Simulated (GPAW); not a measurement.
NbRu3:

```
Ru Nb
1.0
     3.88511    0.00000    0.00000
     0.00000    3.88511    0.00000
     0.00000    0.00000    3.88511
Ru Nb
3 1
Direct
  0.50000 0.00000 0.50000
  0.50000 0.50000 0.00000
  0.00000 0.50000 0.50000
  0.00000 0.00000 0.00000
```

The cell comes from a database or a generator and needn't be the stable form of this composition.

Base run:

| Item | Value |
| --- | --- |
| Program | GPAW 26.7.0 |
| Functional | PBEsol |
| Potentials or basis | PAW data sets generated in the run's folder for this functional |
| Cutoff | 600 eV |
| Basis | pw |
| k mesh | 7 × 7 × 7 |
| Occupations | fermi-dirac, width 0.05 eV |
| Spin | no spin polarisation |

Its results: pressure -8.1 GPa.

Task: The run is repeated on the same cell with these changes: functional from PBEsol to LDA; potentials or basis from PAW data sets generated in the run's folder for this functional to the program's PAW data sets (release 1.2.1) made for this functional. What comes out?

Result: Pressure -14.0 GPa.

Wall times with 4 atoms in the input: LDA band structure, 3.1 min; PBEsol band structure, 3.2 min. They ran on one thread of Arm Neoverse V1. The times give a sense of scale, and aren't a controlled comparison. The hosts were shared with other jobs, which can slow a run.
